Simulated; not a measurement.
## ZrIr: pressure and energy less free atoms against volume per atom

Periodic Kohn-Sham DFT of a crystal at fixed atoms; pressure and stress are positive in compression; the energy is the free energy less that of spherical unpolarised free atoms; site moments are those in the method's own spheres, positive along +z. The results are calculated, by an electronic-structure code.

Cell of the first row (space group Pm-3m, No. 221):
```
CELL_PARAMETERS angstrom
3.26180 0.00000 0.00000
0.00000 3.26180 0.00000
0.00000 0.00000 3.26180
ATOMIC_POSITIONS crystal
Zr 0.50000 0.50000 0.50000
Ir 0.00000 0.00000 0.00000
```

Settings of every row: method all-electron LAPW; functional PBE; relativity scalar; k mesh 10x10x10; filling fermi-dirac; smearing width 0.05 eV; basis error target 0.25 meV/atom; nucleus gaussian.

Atom start moment: 0 on all atoms.

Limits: no spin-orbit coupling on heavy atoms.

| row | volume per atom (Å³) | pressure (GPa) | energy less free atoms (eV/atom) |
| --- | --- | --- | --- |
| 1 | 17.351 | 8.225 | -9.0406 |
| 2 | 17.808 | 2.684 | -9.056 |
| 3 | 18.264 | ? | ? |
| 4 | 18.721 | -6.387 | -9.0442 |
| 5 | 19.177 | -10.08 | -9.0207 |

Question: what pressure and energy less free atoms should row 3 give?

Worked fit of pressure. Take u = (V_r/V)^(2/3) − 1 with V_r = 18.264 Å³ an atom, which is twice the finite (Eulerian) strain; such expansions in the strain, on which the Birch-Murnaghan equation of state is built, carry the rest volume and the bulk modulus. The shown rows have u = 0.03478, 0.017, -0.01634, -0.032. Least squares give pressure = −2.1523 + 271.915 × u + 758.5 × u² GPa; a straight line predicts inner rows, each left out in turn, worse (root mean square 0.49 against 0.014 GPa). The rows lie off it by 0.003, -0.005, 0.006, -0.003 (root mean square 0.0044 GPa). The pressure vanishes at u = 0.0077, or V = 18.05 Å³ an atom, and there the bulk modulus at fixed shape and fractions is B = −V dP/dV = (2/3)(1 + u) dP/du = 191 GPa. The withheld row has u = 0, so the fit gives −2.1523 + 271.915 × (0) + 758.5 × (0)² = -2.152 GPa.

The calculation gave -2.16 GPa. The fit lies 0.008 GPa (0.044 % of the column's range) above it; its largest miss of a shown row is 0.006 GPa.

Worked fit of energy less free atoms. Take u = (V_r/V)^(2/3) − 1 with V_r = 18.264 Å³ an atom, which is twice the finite (Eulerian) strain; such expansions in the strain, on which the Birch-Murnaghan equation of state is built, carry the rest volume and the bulk modulus. The shown rows have u = 0.03478, 0.017, -0.01634, -0.032. Least squares give energy less free atoms = −9.05656 − 0.3649 × u + 23.656 × u² eV/atom; a straight line predicts inner rows, each left out in turn, worse (root mean square 0.015 against 0.00019 eV/atom). The rows lie off it by 0.0000, -0.0001, 0.0001, 0.0000. Its lowest point lies at u = 0.0077, or V = 18.05 Å³ an atom, and the curvature there gives the bulk modulus at fixed shape and fractions, B = (4/9)(1 + u)² E″(u)/V = 189 GPa. The withheld row has u = 0, so the fit gives −9.05656 − 0.3649 × (0) + 23.656 × (0)² = -9.0566 eV/atom.

The calculation gave -9.0566 eV/atom. The fit meets it to the printed digit.

Time and hardware: 5 timed runs behind this (inputs of 2 atoms) took 28 to 41 s of wall time each (median 32 s), on one thread (processor not recorded). The program was a development build.
